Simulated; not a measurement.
The system is CsTiS2.

```xyz
4
Lattice="1.8651 1.0768 7.9648 -1.8651 1.0768 7.9648 0.0000 -2.1536 7.9648" Properties=species:S:1:pos:R:3 pbc="T T T"
Cs    0.0000    0.0000   19.9078
Ti    0.0000    0.0000    0.0592
S     0.0000    0.0000    9.3624
S     0.0000    0.0000   14.6362
```

The cell comes from a database or a generator and needn't be the stable form of this composition.

Program: an electronic-structure code. Alike in all runs: task projected density of states; level PBE+U; potentials or basis built-in PAW; no spin polarisation; cell as given; k mesh 8 × 8 × 8; cutoff (eV) 420; smearing fermi-dirac 0.05 eV.

Q: Order these runs on this cell by their pressure, lowest first.
A. U Ti d U = 1 eV
B. U Ti d U = 5 eV
C. U Ti d U = 8 eV

A: A (-0.6 GPa), B (2.5 GPa), C (4.8 GPa).

Caveats: U without spin polarisation on a metal has little footing.

Timing: 3 timed runs behind this (inputs of 4 atoms) took 18 to 21 s of wall time each, on 2 threads of Intel Xeon Platinum 8488C (Sapphire Rapids). The hosts were shared, and the program was a development build.
